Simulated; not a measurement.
**CrAgS2 under changes of volume**

One of the cells (18.080 Å³/atom); the others are scaled copies at fixed shape and fractional positions:

```
Ag Cr S
1.0
     1.74870    1.00961    6.82700
    -1.74870    1.00961    6.82700
     0.00000   -2.01922    6.82700
Ag Cr S
1 1 2
Direct
  0.84400 0.84400 0.84400
  0.00000 0.00000 0.00000
  0.26590 0.26590 0.26590
  0.72870 0.72870 0.72870
```

- Program: an electronic-structure code
- Functional: PBE
- Potentials or basis: built-in PAW
- Cutoff: 420 eV (not typed: the program's choice for these potentials)
- k mesh: 9 × 9 × 9
- Occupations: fermi-dirac, width 0.05 eV
- Spin: collinear spin, ferromagnetic start
- Starting moments: [0.0, 3.0, 0.0, 0.0] μB

```csv
volume (Å³/atom),energy over the lowest point (meV/atom),pressure (GPa),gap on the mesh (eV),largest force (eV/Å)
16.995,28.93,7.6,0.50,0.505
17.357,?,?,?,?
17.718,5.19,3.1,0.67,0.490
18.080,0.53,1.1,0.75,0.542
18.441,0.00,-0.6,0.82,0.592
18.803,3.17,-2.2,0.82,0.638
19.164,9.66,-3.6,0.79,0.681
```

Question: What does the run at 17.357 Å³/atom give?

Answer: Energy over the lowest point 14.47 meV/atom; pressure 5.2 GPa; gap on the mesh 0.59 eV; largest force 0.463 eV/Å.

Worked out: A Birch-Murnaghan fit of order 3 (a polynomial in V^(-2/3)) to the other rows has its minimum at 18.31 Å³/atom with B0 = V·E''(V) = 86 GPa and B' = 4.6 at fixed shape and positions, which overstates the stiffness. It gives 14.46 meV/atom at 17.357 Å³/atom, against the run's 14.47, and -dE/dV = 5.2 GPa, against 5.2. A parabola through the other rows of the gap, of slope 4.85 eV per unit of ln V there, gives 0.61 eV, against the run's 0.59.

Energies are extrapolated to zero smearing.

Caveats: odd divisions of the mesh miss points on the zone boundary, where band edges often lie, so the gap on the mesh can be too wide; a cell with one magnetic atom can't hold antiferromagnetic order, which such compounds often take.

A mesh can miss the band edges. Spin-orbit coupling on Ag is left out.

Cost: 7 timed runs behind this (PBE single point; inputs of 4 atoms) needed 20 to 32 s of wall time each (median 25 s), on 2 threads of Arm Neoverse V1. Launch command: `dft run input.yaml --threads 2 --pin off --max-ram 5120MiB --backend cpu --events-out ev --progress --plain --runs-dir out`. The hosts were shared, so the times are rough. The program was a development build.
